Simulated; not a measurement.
LiHg₃, space group Pm-3m, a convergence test of the plane-wave cutoff

Computed with the DFT code, driven from Python.

`lihg3_ecut.py`:
```python
# -*- coding: utf-8 -*-
"""Convergence of LiHg3 with the plane-wave cutoff."""

import warnings

import dft as az
import pandas as pd


def main():
    warnings.simplefilter("ignore", az.DeckWarning)

    lattice = az.Lattice.of(
        [4.427296, 0.0, 0.0],
        [0.0, 4.427296, 0.0],
        [0.0, 0.0, 4.427296],
    )
    sites = [
        ("Li", [0.0, 0.0, 0.0]),
        ("Hg", [0.0, 0.5, 0.5]),
        ("Hg", [0.5, 0.0, 0.5]),
        ("Hg", [0.5, 0.5, 0.0]),
    ]
    cell = az.Crystal(lattice=lattice)
    for symbol, position in sites:
        cell = cell.atom(symbol, position)

    base = (
        cell.calculation()
        .functional("lda")
        .kpoints(density=3.1)  # the mesh must be finer for metals
        .occupations(az.OccupationsMethod.FERMI_DIRAC)  # smearing steadies the SCF of a metal
        .scf(tolerance=1e-09)
    )

    rows = []
    for value in [250, 300, 350, 400]:
        rep = base.basis(value).run(threads=1, pin="off").report
        rows.append((value, rep["free_energy_ev"] / len(rep["lattice"]["sites"]), rep["n_iterations"], rep["n_pw"]))

    table = pd.DataFrame(rows, columns=["cutoff (eV)", "F/atom (eV)", "iterations", "plane waves"])
    print(table.round(5).to_string(index=False))

    # the last row is the reference
    for row in rows[:-1]:
        shift = 1000 * (row[1] - rows[-1][1])
        print(f"{row[0]}: {shift:+.2f} meV/atom" + ("  (within 5 meV)" if abs(shift) < 5 else ""))


if __name__ == "__main__":
    main()
```

`python lihg3_ecut.py` gives:
```text
 cutoff (eV)  F/atom (eV)  iterations  plane waves
         250 -10191.41548           8          751
         300 -10192.37806           8         1021
         350 -10192.47503           8         1309
         400 -10192.47850           8         1575
250: +1063.02 meV/atom
300: +100.44 meV/atom
350: +3.47 meV/atom  (within 5 meV)
```

For a metal this k-point mesh is coarse: on a finer one energies can move by several to tens of meV an atom and pressures by half a GPa or more, differences at one mesh by less. Spin-orbit coupling, which matters for elements this heavy, is left out. This cell is a computed structure, which may not be the phase found in nature. Shifts are counted from the last row, which is itself no proven limit. The script silences the warnings on its input, which a real study should read. The whole script took 3.3 s on 1 thread of Intel(R) Xeon(R) 6975P-C (Granite Rapids) (shared host), peak memory 0.44 GiB.
